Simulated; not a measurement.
# LaTl3: what the functional changes, part 2 of 2

Aim: hold the geometry of LaTl3 and change the functional (LDA, PBEsol, r²SCAN), with LAPW and PAW, to see how pressure and electronic structure move. Some runs scale the volume too.

Several functionals; a database cell (COD).

## (6) PBEsol, LAPW

The input, input.yaml:

```yaml
crystal:
  lattice:
    - [4.799, 0.0, 0.0]
    - [0.0, 4.799, 0.0]
    - [0.0, 0.0, 4.799]
  atoms:
    - { symbol: La, position: [0.0, 0.0, 0.0] }
    - { symbol: Tl, position: [0.0, 0.5, 0.5] }
    - { symbol: Tl, position: [0.5, 0.0, 0.5] }
    - { symbol: Tl, position: [0.5, 0.5, 0.0] }
kpoints:
  mp_grid: { grid: [8, 8, 8] }
  band_path:
    path:
      - [0.0, 0.0, 0.0]
      - [0.0, 0.5, 0.0]
      - [0.5, 0.5, 0.0]
      - [0.0, 0.0, 0.0]
      - [0.5, 0.5, 0.5]
      - [0.0, 0.5, 0.0]
      - [0.5, 0.5, 0.5]
      - [0.5, 0.5, 0.0]
    npoints: 5
scf:
  occupations: { method: fermi_dirac, width: 0.05 }
hamiltonian:
  xc: pbesol
  pseudopotentials: { kind: all_electron, lapw: { basis_error: 0.001 } }
output:
  forces: true
  stress: true
  eigenvalues: true
```

On the command line:

```console
$ dft run input.yaml --threads 1 --pin off --max-ram 4096MiB --backend cpu --events-out ev --progress --plain --runs-dir out
```

Log, cut to the lines that bear on the results:

```text
LAPW: plane waves up to 6.658 Å⁻¹, error target 1.0e-3 eV per atom; small_component_spin mean_spin; La in spheres of 1.697 Å, 29 of its electrons in bands, Dirac shells []; Tl in spheres of 1.697 Å, 35 of its electrons in bands, Dirac shells []
[...]
Pseudopotentials: kind: all_electron
Pseudopotential: La, LAPW, valence charge 29, Koelling and Harmon's equation, gaussian nucleus
Pseudopotential: Tl, LAPW, valence charge 35, Koelling and Harmon's equation, gaussian nucleus
Functional definition: PBEsol
[...]
Crystal: 4 atoms, lattice volume = 110.523 Å³
Basis set: ecut = 168.88148714199443 eV, 515 PW (Γ), exchange–correlation at level 2
Bands: 81, of which v1, the nominal top of the filled ones, is band 67 counted from 1 (66 counted from 0)
Symmetry: 48 space group operations
Space group: Pm-3m (ITA 221), of the structure as read, at distance tolerance 4.8e-5 Å
k-points: 35 of 512
[...]
SCF iter  11: F=-1882904.378003 eV  HF=-1882904.378003 eV  |F-HF|=3.96e-9  |Δ(HF+E_count)|=   1.96e-8  Δρ=4.95e-6  dr2=4.91e-8  ethr=1.09e-10  ⟨swp⟩=2.0  Hψ=8743  notcnv=0
[...]
NSCF: frozen V_eff on 36 k-points
SCF converged after 11 iterations
Free energy (F): -1882904.378003 eV
[...]
E sigma→0 (E₀):  -1882904.367468 eV
Entropy (-TS):   -0.021069 eV (-5.267 meV/atom)
Fermi energy:    16.873021 eV
[...]
--- Forces (eV/Å), atoms counted from 1 ---
  atom   1  La    -0.00000000    -0.00000000    -0.00000000
  atom   2  Tl    -0.00000000     0.00000000     0.00000000
  atom   3  Tl    -0.00000000    -0.00000000     0.00000000
  atom   4  Tl    -0.00000000     0.00000000     0.00000000
[...]
--- Stress (GPa, compression-positive) ---
       -0.151499      -0.000000       0.000000
       -0.000000      -0.151499       0.000000
        0.000000       0.000000      -0.151499
  P = ⅓ Tr σ = -0.1515 GPa (-1.515 kbar)
--- Band table (eV; the first three rows and the last of 35) ---
[...]
```

It took 73 s on 1 thread of Intel Xeon at 2.70GHz, shared host; peak memory 0.6 GiB.

This run gives: pressure -0.15 GPa; no gap.

## (7) PBEsol, PAW

Changes to input.yaml since step 6:

```diff
@@ -27,3 +27,3 @@
   xc: pbesol
-  pseudopotentials: { kind: all_electron, lapw: { basis_error: 0.001 } }
+  pseudopotentials: { kind: paw }
 output:
@@ -32 +32,2 @@
   eigenvalues: true
+  efg: { contact_densities: true }
```

On the command line:

```console
$ dft run input.yaml --threads 1 --pin off --max-ram 4096MiB --backend cpu --events-out ev --progress --plain --runs-dir out
```

Log, cut to the lines that bear on the results:

```text
La, Tl: output.efg is read without spin–orbit coupling, which moves field gradients at and beside such atoms by some per cent and up to a factor of two; PAW files take it under magnetization.noncollinear and magnetization.spin_orbit
[...]
[... 4 set-up lines as earlier in the session ...]
[...]
Crystal: 4 atoms, lattice volume = 110.523 Å³
Basis set: ecut = 420 eV, 2109 PW (Γ), exchange–correlation on 72×72×72 points (8 copies of the dense FFT grid, shifted against one another)
Bands: 30, of which v1, the nominal top of the filled ones, is band 25 counted from 1 (24 counted from 0)
[... 2 set-up lines as earlier in the session ...]
k-points: 35 of 512
[...]
--- Stress (GPa, compression-positive) ---
       -0.172937       0.000000       0.000000
        0.000000      -0.172937       0.000000
        0.000000       0.000000      -0.172937
  P = ⅓ Tr σ = -0.1729 GPa (-1.729 kbar)
--- PAW observables at the nuclei: V_zz in 10²¹ V/m², potentials from the cell's mean, atoms counted from 1 ---
  atom   1  La V_zz =    +0.000000   η = 0.0000   by run symmetry: forbidden
            electrostatic potential = -9879.019953 V   contact ρ = 2244015.758633 e/Å³
  atom   2  Tl V_zz =   +25.654610   η = 0.0000   by run symmetry: allowed
            electrostatic potential = -17137.114843 V   contact ρ = 15264413.899898 e/Å³
  atom   3  Tl V_zz =   +25.654610   η = 0.0000   by run symmetry: allowed
            electrostatic potential = -17137.114843 V   contact ρ = 15264413.899898 e/Å³
  atom   4  Tl V_zz =   +25.654610   η = 0.0000   by run symmetry: allowed
            electrostatic potential = -17137.114843 V   contact ρ = 15264413.899898 e/Å³
--- Band table (eV; the first three rows and the last of 35) ---
[...]
```

It took 11 s on 1 thread of Intel Xeon at 2.70GHz, shared host; peak memory 0.53 GiB.

This run gives: pressure -0.17 GPa; no gap; Vzz La1 0 (by symmetry or below 0.004), Tl2 25.65 (η = 0.00) (10²¹ V/m²).

## (8) r²SCAN, PAW

Changes to input.yaml since step 7:

```diff
@@ -26,3 +26,3 @@
 hamiltonian:
-  xc: pbesol
+  xc: r2scan
   pseudopotentials: { kind: paw }
@@ -33 +33,5 @@
   efg: { contact_densities: true }
+  write_density: true
+  write_potential: true
+  elf: true
+  volumetric_format: npy
```

On the command line:

```console
$ dft run input.yaml --threads 1 --pin off --max-ram 4096MiB --backend cpu --events-out ev --progress --plain --runs-dir out
```

Log, cut to the lines that bear on the results:

```text
La, Tl: output.efg is read without spin–orbit coupling, which moves field gradients at and beside such atoms by some per cent and up to a factor of two; PAW files take it under magnetization.noncollinear and magnetization.spin_orbit
[...]
[... 1 set-up line as earlier in the session ...]
Pseudopotential: La, paw, valence charge 11, recommended cutoff 500 eV (meta_gga)
Pseudopotential: Tl, paw, valence charge 13, recommended cutoff 500 eV (meta_gga)
Functional definition: r2SCAN
[...]
Crystal: 4 atoms, lattice volume = 110.523 Å³
Basis set: ecut = 500 eV, 2801 PW (Γ), exchange–correlation on 144×144×144 points (64 copies of the dense FFT grid, shifted against one another)
Bands: 30, of which v1, the nominal top of the filled ones, is band 25 counted from 1 (24 counted from 0)
[... 2 set-up lines as earlier in the session ...]
[...]
--- Stress (GPa, compression-positive) ---
        2.163220      -0.000000       0.000000
        0.000000       2.163220       0.000000
        0.000000       0.000000       2.163220
  P = ⅓ Tr σ = 2.1632 GPa (21.632 kbar)
--- PAW observables at the nuclei: V_zz in 10²¹ V/m², potentials from the cell's mean, atoms counted from 1 ---
  atom   1  La V_zz =    +0.000000   η = 0.0000   by run symmetry: forbidden
            electrostatic potential = -9877.998042 V   contact ρ = 2245788.431488 e/Å³
  atom   2  Tl V_zz =   +28.074708   η = 0.0000   by run symmetry: allowed
            electrostatic potential = -17138.059834 V   contact ρ = 15277000.818300 e/Å³
  atom   3  Tl V_zz =   +28.074708   η = 0.0000   by run symmetry: allowed
            electrostatic potential = -17138.059834 V   contact ρ = 15277000.818300 e/Å³
  atom   4  Tl V_zz =   +28.074708   η = 0.0000   by run symmetry: allowed
            electrostatic potential = -17138.059834 V   contact ρ = 15277000.818300 e/Å³
--- Band table (eV; the first three rows and the last of 35) ---
[...]
```

Wall time 26 s (1 thread of Intel Xeon at 2.70GHz, shared host); peak memory 0.69 GiB.

This run gives: pressure 2.16 GPa; no gap; Vzz La1 0 (by symmetry or below 0.004), Tl2 28.07 (η = 0.00) (10²¹ V/m²).

## (9) r²SCAN, PAW, volume × 0.96

Changes to input.yaml since step 8:

```diff
@@ -2,5 +2,5 @@
   lattice:
-    - [4.799, 0.0, 0.0]
-    - [0.0, 4.799, 0.0]
-    - [0.0, 0.0, 4.799]
+    - [4.7341406979, 0.0, 0.0]
+    - [0.0, 4.7341406979, 0.0]
+    - [0.0, 0.0, 4.7341406979]
   atoms:
@@ -12,13 +12,2 @@
   mp_grid: { grid: [8, 8, 8] }
-  band_path:
-    path:
-      - [0.0, 0.0, 0.0]
-      - [0.0, 0.5, 0.0]
-      - [0.5, 0.5, 0.0]
-      - [0.0, 0.0, 0.0]
-      - [0.5, 0.5, 0.5]
-      - [0.0, 0.5, 0.0]
-      - [0.5, 0.5, 0.5]
-      - [0.5, 0.5, 0.0]
-    npoints: 5
 scf:
```

On the command line:

```console
$ dft run input.yaml --threads 1 --pin off --max-ram 4096MiB --backend cpu --events-out ev --progress --plain --runs-dir out
```

Log, cut to the lines that bear on the results:

```text
La, Tl: output.efg is read without spin–orbit coupling, which moves field gradients at and beside such atoms by some per cent and up to a factor of two; PAW files take it under magnetization.noncollinear and magnetization.spin_orbit
[...]
[... 4 set-up lines as earlier in the session ...]
[...]
Crystal: 4 atoms, lattice volume = 106.102 Å³
Basis set: ecut = 500 eV, 2721 PW (Γ), exchange–correlation on 144×144×144 points (64 copies of the dense FFT grid, shifted against one another)
Bands: 30, of which v1, the nominal top of the filled ones, is band 25 counted from 1 (24 counted from 0)
[... 2 set-up lines as earlier in the session ...]
[...]
--- Stress (GPa, compression-positive) ---
        4.889512       0.000000       0.000000
        0.000000       4.889512      -0.000000
        0.000000       0.000000       4.889512
  P = ⅓ Tr σ = 4.8895 GPa (48.895 kbar)
--- PAW observables at the nuclei: V_zz in 10²¹ V/m², potentials from the cell's mean, atoms counted from 1 ---
  atom   1  La V_zz =    -0.000000   η = 0.0000   by run symmetry: forbidden
            electrostatic potential = -9879.035709 V   contact ρ = 2245788.251999 e/Å³
  atom   2  Tl V_zz =   +28.573936   η = 0.0000   by run symmetry: allowed
            electrostatic potential = -17138.875957 V   contact ρ = 15276997.205607 e/Å³
  atom   3  Tl V_zz =   +28.573936   η = 0.0000   by run symmetry: allowed
            electrostatic potential = -17138.875957 V   contact ρ = 15276997.205607 e/Å³
  atom   4  Tl V_zz =   +28.573936   η = 0.0000   by run symmetry: allowed
            electrostatic potential = -17138.875957 V   contact ρ = 15276997.205607 e/Å³
--- Band table (eV; the first three rows and the last of 35) ---
[...]
```

Run time: 20 s. Hardware: 1 thread of Intel Xeon at 2.70GHz, shared host; peak memory 0.68 GiB.

Result: pressure 4.89 GPa; no gap; Vzz La1 0 (by symmetry or below 0.004), Tl2 28.57 (η = 0.00) (10²¹ V/m²).

## (10) Functionals side by side

| run | pressure (GPa) | Vzz Tl2 (10²¹ V/m²) | SCF cycles, all passes |
| --- | --- | --- | --- |
| LDA, LAPW | -2.07 | – | 11 |
| LDA, PAW | -2.09 | 26.09 | 6 |
| LDA, LAPW, volume × 0.96 | 0.21 | – | 11 |
| LDA, PAW, volume × 0.96 | 0.18 | 26.74 | 6 |
| PBEsol, LAPW | -0.15 | – | 11 |
| PBEsol, PAW | -0.17 | 25.65 | 6 |
| r²SCAN, PAW | 2.16 | 28.07 | 8 |
| r²SCAN, PAW, volume × 0.96 | 4.89 | 28.57 | 8 |

## (11) Results

What follows sums up all 2 parts.

```
                          quantity      value
              pressure, LDA (LAPW)  -2.07 GPa
           pressure, PBEsol (LAPW)  -0.15 GPa
pressure, LDA, LAPW, volume × 0.96   0.21 GPa
```

In words: LAPW pressures run LDA (-2.1 GPa) < PBEsol (-0.2 GPa); a lower pressure means a smaller equilibrium volume. A straight line through the two LDA volumes puts zero pressure near 26.63 Å³/atom. Over the pairs set side by side here (LDA, LDA, PBEsol), PAW stays within 0.03 GPa of LAPW. Spin-orbit coupling is left out, though the cell holds Tl; in elements this heavy it can shift bands and gaps by tenths of an eV.
